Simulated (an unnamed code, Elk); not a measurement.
Core levels of K

```
K
1.0
    -2.61800    2.61800    2.61800
     2.61800   -2.61800    2.61800
     2.61800    2.61800   -2.61800
K
1
Direct
  0.00000 0.00000 0.00000
```

Structure: COD 9011006, as refined from experiment and not relaxed.

Computed with Elk 11.2.3 with local patches, DFT, PBE, all-electron APW+lo, Dirac cores, scalar-relativistic bands.

Sampling and basis: a Γ-centred 8×8×8 k mesh, Fermi–Dirac smearing of 0.0816 eV, R·Kmax = 8 on the mean sphere radius, lmax = 10, no spin polarisation; local orbitals for empty d or f shells were added to the species files; the unnamed code's LAPW agrees with Elk's plain run of this crystal in finding no gap (where the two part, Elk's levels and gaps are left out).

Levels are Kohn–Sham eigenvalues in eV below the Fermi level. Cores are solved by the Dirac equation on point nuclei, without Breit or QED terms; the bands are scalar-relativistic. These are initial-state values: measured binding energies are usually larger (except deep s levels of the heaviest atoms), while splittings and shifts carry over better.

**Question.** List the core levels of K.

**Answer.** 1s 3518.6, 2s 350.10, 2p1/2 278.74, 2p3/2 275.85.

**Question.** What are the spin–orbit splittings of the core shells of K?

**Answer.** 2p 2.9 eV.

Wall times: unnamed code, 2.4 s on one thread (processor not recorded). Some hosts were shared with other jobs. The unnamed code was a development build.
